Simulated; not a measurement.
**What DFT gives for SbPbClO₂**

```
CELL_PARAMETERS angstrom
5.57274 0.00000 0.00000
2.78637 -6.08943 0.00000
0.00000 0.00000 -5.41858
ATOMIC_POSITIONS crystal
Pb 0.38120 0.23760 0.75000
Pb 0.61880 0.76240 0.25000
Sb 0.07950 0.84100 0.75000
Sb 0.92050 0.15900 0.25000
O 0.21830 0.00000 0.00000
O 0.78170 0.00000 0.50000
O 0.78170 0.00000 0.00000
O 0.21830 0.00000 0.50000
Cl 0.74580 0.50840 0.75000
Cl 0.25420 0.49160 0.25000
```

Single point with r2SCAN, no spin polarisation. Cutoff 500 eV, PAW datasets, 5×5×5 Γ-centred k mesh, fermi-dirac filling (width 0.1 eV).

Question: What is the character of the valence top and the conduction bottom?

Answer: Within 0.7 eV of the edges, the states project mainly on O p (37 %), Sb s (19 %) and Sb p (18 %) below the gap and on Pb p (50 %), Sb p (20 %) and O s (13 %) above it.

Question: Which atom feels the largest force, and which way?

Answer: The largest is on O6 (and as large on other atoms): 1.02 eV/Å, components (-1.02, 0.00, 0.00). It makes 126° with the line to a nearest neighbour, Sb3 at 2.06 Å.

Question: Metal or insulator? Give the gap.

Answer: The gap is 2.31 eV, direct at the points sampled.

Question: What do density and ELF say about some of the short contacts?

Answer: Sb–O at 2.06 Å: least valence density 0.69 e/Å³ and ELF 0.28 there. O–O at 2.43 Å: least valence density 0.26 e/Å³ and ELF 0.08 there, a closed-shell (ionic or weak) contact. Pb–O at 2.53 Å: least valence density 0.28 e/Å³ and ELF 0.14 there, a closed-shell (ionic or weak) contact. These are pseudo-fields; inside the PAW spheres they differ from the all-electron ones.

Question: What does the stress say?

Answer: The pressure is 3.5 GPa (compression positive), so with the atoms held at these fractions the cell would first expand; the forces are large, so a full relaxation may end otherwise. The principal stresses 2.2, 3.0, 5.3 GPa differ, so its shape would change too.

Question: Which element gives electrons and which takes them?

Answer: Bader charges in e: Sb +1.95, Pb +1.41, Cl -0.76, O -1.30. In the mean Sb gives up most and O takes most.

Question: What is the formation energy?

Answer: -1.44 eV an atom against the elements' usual phases (free molecules for gases, crystals otherwise, with no correction for O₂ or N₂), so it is bound against them; other compounds may still compete. Relaxing would lower it.

Origin: a database entry at a rescaled volume. Caveats: no spin-orbit coupling, which can shift this gap by tenths of an eV.

The run behind this (10 atoms in its input) took 2.6 min of wall time on one thread (processor not recorded). The program was a development build.
